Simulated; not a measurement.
MgO2: energy along a strain

MgO2, R-3m, a = 3.157 Å, c = 10.386 Å. The structure is a Materials Project entry; whether it is the stable form wasn't checked. The program: r2SCAN, PAW, 500 eV, Γ-centred 12×12×12 mesh on 3 atoms, Gaussian smearing 0.05 eV; no spin polarisation. Cell vectors (Å): 1.578 0.911 3.462; -1.578 0.911 3.462; 0.000 -1.823 3.462. The cell is strained by x per cent times the pattern (0 0 0 1 0 0) in the order xx yy zz yz xz xy (engineering shears), with fractional coordinates held. y is the free energy over the start, V0 = 9.960 Å³/atom. Points with a strain past 8.5 % were computed too (3) and aren't used here.

| x (%) | y (meV/atom) |
| --- | --- |
| -7.50 | ? |
| -5.00 | 6.11 |
| -2.50 | 1.52 |
| 0.00 | 0.00 |
| 2.50 | 1.50 |
| 5.00 | 5.96 |
| 7.50 | 13.37 |

Task: Fit y = c2 x² + c3 x³ to the other rows, get the stiffness along the pattern, and predict the missing energy.

Result: Least squares on the rows shown. y = 0.2416 x² − 0.0005356 x³. The clamped-ion stiffness p·C·p = 2 × 2.416 eV × 160.2 / 9.960 Å³ = 78 GPa, which is C44 in these axes. At x = -7.50 the fit asked for gives 13.82 meV/atom. The run gave 13.88 meV/atom, so the fit is 0.06 meV/atom too low, a small miss on the scale of the series.

Cost: 10 runs of about 1.4 core-minutes in all, on AMD EPYC 9R45 (Zen 5) (shared hosts).

The energy rises almost harmonically with shear in both directions, but at equal magnitude the negative side always costs slightly more. This asymmetry is allowed by symmetry: in a trigonal crystal, opposite yz shears are not equivalent, so a cubic term survives. The small underestimate at the missing point probably reflects a weak quartic stiffening that the fit leaves out.

The moderate stiffness is plausible for a peroxide, in which Mg²⁺ and O₂²⁻ units are held together mainly by ionic forces. If the O–O bonds lie along the threefold axis, this shear tilts them and changes their length only to second order, so the resistance comes mostly from Mg–O contacts and electrostatics rather than from the strong covalent bond. Letting the oxygen atoms relax, including by rotation of the O₂ units, could only lower the stiffness. The positive curvature does not establish full elastic stability, which in a trigonal crystal also depends on the coupling of this shear to in-plane strain through C14.
